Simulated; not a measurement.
## TiSe: the effect of functional

Crystal: TiSe.

```
CELL_PARAMETERS angstrom
3.62880 0.00000 0.00000
-1.81440 3.14263 0.00000
0.00000 0.00000 6.34199
ATOMIC_POSITIONS crystal
Se 0.66667 0.33333 0.75000
Se 0.33333 0.66667 0.25000
Ti 0.00000 0.00000 0.50000
Ti 0.00000 0.00000 0.00000
```

The cell isn't the ideal one: volume scaled by 1.06.

Alike in all runs:

| Property | Result |
| --- | --- |
| Program | unnamed code |
| Task | single point |
| Potentials or basis | all-electron LAPW, scalar-relativistic |
| Basis error allowed | 0.002 eV/atom |
| k mesh | 9 × 9 × 5 |
| Occupations | fermi-dirac, width 0.05 eV |
| Spin | no spin polarisation |

Question: One run gave: pressure -6.8 GPa. Which functional did it use?
A. PBEsol
B. LDA
C. r2SCAN

Answer: A.

```csv
functional,cutoff,pressure (GPa)
LDA,234 eV (chosen from the basis error),-9.8
PBEsol,235 eV (chosen from the basis error),-6.8
r2SCAN,235 eV (chosen from the basis error),-3.1
```

Wall times with 4 atoms in the input: LDA single point, 12 s on 2 threads of Arm Neoverse V2; r2SCAN single point, 14 s on 2 threads of Arm Neoverse V2; PBEsol single point, 14 s on 2 threads of Arm Neoverse V1. This isn't a like-for-like benchmark. The hosts were shared, and the program was a development build.
